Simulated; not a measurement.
TiO: a faulty run and its cure

Someone meant to compute TiO with r2SCAN, plane waves and PAW and wrote this input.

```yaml
crystal:
  lattice:
    - [3.0309987015, 0.0, 0.0]
    - [-1.5154993507, 2.6249218743, 0.0]
    - [0.0, 0.0, 3.2377]
  atoms:
    - { symbol: Ti, position: [1.5155, 0.875, 0.0] }
    - { symbol: O, position: [0.0, 0.0, 1.6188] }
basis:
  ecutwfc: 500
kpoints:
  mp_grid: { grid: [6, 6, 6] }
hamiltonian:
  xc: r2scan
scf:
  occupations: { method: gaussian, width: 0.1 }
  max_iter: 73
output:
  forces: true
  stress: true
  eigenvalues: true
```

Command:

```bash
dft run input.yaml --threads 1 --pin off --max-ram 2560MiB --backend cpu --events-out ev --progress --plain --runs-dir out
```

From the log (HF is the Harris–Foulkes energy, dr2 the density residual in eV):

```text
Crystal: 2 atoms, lattice volume = 25.760 Å³
Basis set: ecut = 500 eV, 647 PW (Γ), exchange–correlation on 96×96×96 points (64 copies of the dense FFT grid, shifted against one another)
Bands: 13, of which v1, the nominal top of the filled ones, is band 9 counted from 1 (8 counted from 0)
Symmetry: 1 space group operations
Space group: P1 (ITA 1), of the structure as read, at distance tolerance 3.0e-5 Å
k-points: 112 of 216 (time reversal used)
PAW frozen core: Ti, regenerated for the run's functional (the file was generated under x = pbe(κ = 0.804, μ = 0.2195), c = pbe(β = 0.0667))
PAW frozen core: O, regenerated for the run's functional (the file was generated under x = pbe(κ = 0.804, μ = 0.2195), c = pbe(β = 0.0667))
Initial density: superposition of atomic densities, corrected by the library's trained network
SCF iter   1: HF=-3074.049852 eV  Δρ=2.68e-2  dr2=1.99e-1  dr2_τ=9.14e-2
SCF iter   2: HF=-3074.087104 eV  Δρ=1.01e-2  dr2=1.35e-2  dr2_τ=5.32e-3
SCF iter   3: HF=-3074.088818 eV  Δρ=4.25e-3  dr2=2.39e-3  dr2_τ=2.47e-4
SCF iter   4: HF=-3074.090283 eV  Δρ=1.83e-3  dr2=5.68e-4  dr2_τ=8.60e-5
SCF iter   5: HF=-3074.090266 eV  Δρ=5.79e-4  dr2=5.78e-5  dr2_τ=5.83e-6
SCF iter   6: HF=-3074.090274 eV  Δρ=1.44e-4  dr2=2.49e-6  dr2_τ=1.65e-7
SCF iter   7: F=-3074.090276 eV  HF=-3074.090275 eV  Δρ=2.85e-5  dr2=8.01e-8  dr2_τ=7.29e-9
SCF 1 converged in 7 iterations: F = -3074.090276 eV  dr2 = 8.01e-8
SCF converged after 7 iterations
Free energy (F): -3074.090276 eV
E sigma→0 (E₀):  -3074.087698 eV
Entropy (-TS):   -0.005155 eV (-2.578 meV/atom)
Fermi energy:    12.091935 eV
--- Forces (eV/Å), atoms counted from 1 ---
  atom   1  Ti    -1.38646711    -0.81720396     1.75293086
  atom   2  O      1.38641632     0.81713778    -1.75309084
--- Stress (GPa, compression-positive) ---
      -20.376023       2.106039     -13.792862
        2.105993      -2.542409      -5.753675
      -13.792833      -5.753775     -12.498635
  P = ⅓ Tr σ = -11.8057 GPa (-118.057 kbar)
```

**Question.** Which fault does the input hold?
A. Lattice vectors in bohr read as angstrom
B. Cartesian positions typed as fractional ones
C. A total moment locked at a wrong value
D. An unconverged density accepted at the iteration limit
E. Starting moments far too small

**Answer.** B. The positions, taken modulo the cell, no longer form the crystal. The cure is fractional positions.

Fix (which also takes the mesh and smearing and iteration limit of the reference run):

```diff
 crystal:
   atoms:
-    - { symbol: Ti, position: [1.5155, 0.875, 0.0] }
-    - { symbol: O, position: [0.0, 0.0, 1.6188] }
+    - { symbol: Ti, position: [0.6666666667, 0.3333333333, 0.0] }
+    - { symbol: O, position: [0.0, 0.0, 0.5] }
 kpoints:
-  mp_grid: { grid: [6, 6, 6] }
+  mp_grid: { grid: [12, 12, 12] }
 scf:
-  occupations: { method: gaussian, width: 0.1 }
-  max_iter: 73
+  occupations: { method: gaussian, width: 0.01 }
```

The mended run converges, with a pressure of -39.62 GPa, a gap on the mesh of 0.17 eV. The faulty run's energy lay 289 meV per atom higher.

The mended run took 8.6 s on 1 thread of Intel(R) Xeon(R) Platinum 8488C (Sapphire Rapids), on a shared host, peak memory 0.46 GiB.

This form isn't the usual stable structure of the compound.